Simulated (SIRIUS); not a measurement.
Crystal: TiAu.

```xyz
2
Lattice="3.2540 0.0000 0.0000 0.0000 3.2540 0.0000 0.0000 0.0000 3.2540" Properties=species:S:1:pos:R:3 pbc="T T T"
Au    0.0000    0.0000    0.0000
Ti    1.6270    1.6270    1.6270
```

Measurements of this composition are mostly on another form, of space group No. 51.

```yaml
Program: SIRIUS 7.12.0
Task: single point
Functional: PBEsol
Potentials_or_basis: all-electron FP-LAPW
Cutoff: 183 eV
Basis: apw+lo standard
k_mesh: 8 × 8 × 8
Occupations: fermi-dirac, width 0.05 eV
Spin: no spin polarisation
```

On this cell: largest force zero by symmetry; band gap on the k mesh none (metal or under the smearing width).

The same run follows on a disturbed copy (atoms moved at random):

```xyz
2
Lattice="3.2540 0.0000 0.0000 0.0000 3.2540 0.0000 0.0000 0.0000 3.2540" Properties=species:S:1:pos:R:3 pbc="T T T"
Au    0.0138   -0.0448    0.0241
Ti    1.6522    1.6364    1.6327
```

Task: What does the disturbed cell give?

Result: The energy (extrapolated to zero smearing) moves by +1.9 meV/atom; largest force 0.136 eV/Å; band gap on the k mesh none (metal or under the smearing width).

Forces in eV/Å, atoms in the order of the input:
```
Au   0.027  0.126 -0.044
Ti  -0.027 -0.125  0.044
```

Run times: of two timed runs behind this (PBEsol single point; inputs of 2 atoms), the shorter took 1.7 min of wall time and the longer 5.8 min, on one thread of Arm Neoverse V1. The hosts were shared, so the times are rough.
